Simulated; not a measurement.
## InGaAs2 (P-4m2), a film clamped to a substrate

Theory: DFT r2SCAN, scalar-relativistic, plane waves, PAW. Cutoff 500 eV, Γ-centred 8×8×6 k-points, Gaussian smearing of 0.03 eV. No spin polarisation. Energies are free energies at this smearing, counted from the undisturbed cell; pressure is positive in compression.

The undisturbed cell (relaxed at this level; it needn't be the usual structure):

```
In Ga As
1.0
     4.15328    0.00000    0.00000
     0.00000    4.15328    0.00000
     0.00000    0.00000    5.92230
In Ga As
1 1 2
Direct
  0.00000 0.00000 0.50000
  0.50000 0.50000 0.00000
  0.50000 0.00000 0.76989
  0.00000 0.50000 0.23011
```

The cell (4 atoms, V0 = 102.16 Å³) is strained by p along both x and y and by q along z, fractional coordinates fixed. τp = (1/V0) ∂E/∂p = (σxx + σyy)(1 + p)(1 + q) and τq = (1/V0) ∂E/∂q = σzz(1 + p)², with tension positive.

```
     p q  ΔE (meV/atom)  τp (GPa)  τq (GPa)
 0.000   0.000           0.00      0.05      0.02
-0.050   0.000          64.10    -17.16     -5.77
 0.050   0.000          50.37     11.80      3.93
 0.000  -0.050          20.37     -5.48     -5.22
 0.000   0.050          18.99      4.07      4.61
```

Get the second derivatives of the energy density.

Central differences give A = ∂τp/∂p = 290 GPa (C11 + C22 + 2 C12), C = ∂τq/∂q = 98 GPa (C33) and the cross term B = ∂τq/∂p = 97 GPa (C13 + C23); ∂τp/∂q = 95 GPa must equal B, and any difference shows higher-order terms. Steps this large leave an error of some per cent of A or C in all of these, which can swamp a small B. The ions are clamped.

A film of this crystal grows with z along the normal on a substrate that imposes p. How does its thickness respond, and what does the misfit cost?

Count p and q from the stress-free cell. A free surface needs τq = 0, so q = −(B/C) p = -0.99 p. The energy density left is (A − B²/C) p²/2 = M p², with the biaxial modulus M = 97 GPa; a misfit of 1 % costs 1.54 meV/atom, against 2.31 meV/atom if the thickness were held.

Forces appear on the atoms along this scan, and letting them relax would lower the energy and soften the response. The gap closes along the scan, which can put kinks into the curve.

A film stretched in the plane thins by nearly the same fractional amount, and this freedom removes about a third of the misfit energy. The response is that of a tetrahedral, largely covalent network, in which bending bond angles costs less than stretching bonds. Contraction along the normal tilts the bonds towards the plane and offsets part of their extension. The volume still grows under in-plane tension, because the thinning falls well short of what would conserve it.

Compression costs more than equal extension along both strain directions, as expected from the steep short-range repulsion, so the harmonic modulus describes small misfits best. In the parent zinc-blende lattice, symmetry forbids internal displacements under this type of strain. Here they arise only through the In/Ga ordering, so ionic relaxation probably changes the modulus little. The elastic cost grows with film thickness, but these numbers alone don't fix the thickness at which misfit dislocations become favourable.

Time and hardware: 13 of the runs behind this (r2SCAN single point; inputs of 4 atoms) took 19 to 98 s of wall time each (median 21 s), on 1 to 2 threads of Arm Neoverse V2 or Intel Xeon at 2.5 GHz (Skylake/Cascade Lake). Launch command of the longest: `dft run input.yaml --threads 1 --pin off --max-ram 2560MiB --backend cpu --events-out ev --progress --plain --runs-dir out`. The hosts were shared, and the program was a development build.
